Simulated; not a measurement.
## Energy ranking of DyCu structures

Theory: DFT PBE, scalar-relativistic, plane waves, PAW, and for the lanthanide a 4f-in-core norm-conserving potential. All cells share a 630 eV cutoff and Γ-centred k meshes spaced at most about 0.3 Å⁻¹ (about 0.25 or finer for metals, 2π included). No spin polarisation.

Formation energies are uncorrected and refer to the elements' standard structures at the same level.

Temperature and zero-point effects are left out. The comparison covers the computed candidates alone.

Invented guesses and database cells were relaxed alike, and ends that match in structure were merged. ΔE counts from the first row. Coordination counts all near atoms (those within 1.25 times the shortest distance at each site; a plus sign parts nearer from farther groups). The ends were matched against large subsets of the Crystallography Open Database and the Materials Project, so a missing match doesn't prove that a structure is unreported.

```json
{"#": "1", "reached from": "a cell as deposited in COD", "type and space group": "caesium chloride, Pm-3m (No. 221)", "atoms": "2", "Å³/atom": "20.7", "coordination": "Dy 8+6, Cu 8+6", "ΔE (meV/atom)": "0", "gap on mesh (eV)": "0.00", "in databases": "COD"}
{"#": "2", "reached from": "random cell", "type and space group": "P6_3/mmc (No. 194)", "atoms": "4", "Å³/atom": "22.5", "coordination": "Dy 6+6, Cu 2", "ΔE (meV/atom)": "175", "gap on mesh (eV)": "0.00", "in databases": "no match"}
{"#": "3", "reached from": "random cell", "type and space group": "tungsten carbide, P-6m2 (No. 187)", "atoms": "2", "Å³/atom": "23.3", "coordination": "Dy 6, Cu 6", "ΔE (meV/atom)": "219", "gap on mesh (eV)": "0.00", "in databases": "no match"}
```

The lowest: Space group Pm-3m (No. 221), cubic, a = 3.462 Å. Dy has 8 Cu at 3.00 Å and 6 Dy at 3.46 Å; Cu is surrounded by 8 Dy at 3.00 Å and 6 Cu at 3.46 Å. Its energy over the elements is −0.30 eV/atom. It is a structure that the Crystallography Open Database (COD) lists.

```cif
data_structure
_symmetry_space_group_name_H-M 'Pm-3m'
_symmetry_Int_Tables_number 221
_cell_length_a 3.4622
_cell_length_b 3.4622
_cell_length_c 3.4622
_cell_angle_alpha 90.000
_cell_angle_beta 90.000
_cell_angle_gamma 90.000
_cell_volume 41.50
loop_
_atom_site_label
_atom_site_type_symbol
_atom_site_symmetry_multiplicity
_atom_site_Wyckoff_symbol
_atom_site_fract_x
_atom_site_fract_y
_atom_site_fract_z
_atom_site_occupancy
Dy1 Dy 1 b 0.50000 0.50000 0.50000 1
Cu1 Cu 1 a 0.00000 0.00000 0.00000 1
```

The second: Space group P6_3/mmc (No. 194), hexagonal, a = 4.693 Å, c = 4.722 Å. Dy has 6 Cu at 2.96 Å and 6 Dy at 3.59 Å; around Cu lie 2 Cu at 2.36 Å and 6 Dy at 2.96 Å. Counting all near atoms, the first has Dy 8+6, Cu 8+6 and the second has Dy 6+6, Cu 2. Cells relaxed within their symmetry can be saddle points.

```
CELL_PARAMETERS angstrom
4.69350 0.00000 0.00000
-2.34675 4.06469 0.00000
0.00000 0.00000 4.72172
ATOMIC_POSITIONS crystal
Dy 0.33333 0.66667 0.25000
Dy 0.66667 0.33333 0.75000
Cu 0.00000 0.00000 0.50000
Cu 0.00000 0.00000 0.00000
```

Some candidate types were left out of the draw beforehand, so a known form may be missing.

The lanthanide is trivalent by construction, without f bands, f moments or other valences. The reference runs of the other elements, and any phases without the lanthanide, used 420 eV, which shifts energies against them by under 10 meV/atom. The lanthanide's reference is the lowest of its hcp, dhcp and fcc cells.
